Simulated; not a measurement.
**Nb2O5 under pressure: fit and missing row**

Nb2O5, C2/m, a = 12.895 Å, b = 3.824 Å, c = 3.983 Å, β = 90.7°. The structure is a Materials Project entry; whether it is the stable form wasn't checked. The program: r2SCAN, PAW, 500 eV, Γ-centred 6×6×6 mesh on 7 atoms, Gaussian smearing 0.02 eV; no spin polarisation. Cell and atoms are relaxed at each pressure, and no other structure is tried, so the rows at high pressure may lie past a change of phase.

| V (Å³/atom) | P (GPa) |
| --- | --- |
| 12.750 | 19.99 |
| ? | 10.00 |
| 13.626 | 5.00 |
| 13.853 | 2.01 |
| 14.026 | 0.00 |
| 14.221 | -2.00 |

Question: Take V0 = 14.026 Å³/atom, fit the third-order Birch–Murnaghan form to the other rows, and predict the missing volume.

Answer: With the Eulerian strain f = ½[(V0/V)^(2/3) − 1] and y = P/[3f(1 + 2f)^(5/2)], the form is the line y = B0 + 1.5 B0 (B0′ − 4) f. Rows (f, y): 0.03283, 173.1; 0.00974, 163.1; 0.00415, 158.1; -0.00458, 148.9. Means f = 0.01053, y = 160.80; Σ(Δf)² = 0.0007669, ΣΔfΔy = 0.4695; the slope is their ratio. y = 154.4 + 612.2 f GPa, so B0 = 154.4 GPa and B0′ = 4 + 2 × (612.2)/(3 × 154.4) = 6.64. P = 10.00 GPa is met at f = 0.01839 (y = 165.66), so V = V0 (1 + 2f)^(−3/2) = 13.286 Å³/atom. The run gave 13.298 Å³/atom, so the fit is 0.012 Å³/atom too low, 0.82 % of the span of the series, against an rms of 0.005 Å³/atom on the fitted rows. The points of y bend away from a line: a fourth-order term fitted to them gives P = 9.99 GPa at this row's volume (the line 9.81, the run 10.00). With a term in f² added B0′ becomes 8.60, so this figure hangs on the form.

Run times: 11 of the runs behind this (inputs of 7 atoms) took 18 to 79 s of wall time each (median 41 s), on 2 threads of Arm Neoverse V2 or virtual AMD Turin (Zen 5). Of these: r2SCAN cell relaxation, 79 s. Launch command: `dft run input.yaml --threads 2 --pin off --max-ram 5120MiB --backend cpu --events-out ev --progress --plain --runs-dir out`. The hosts were shared, so the times are rough. The program was a development build.
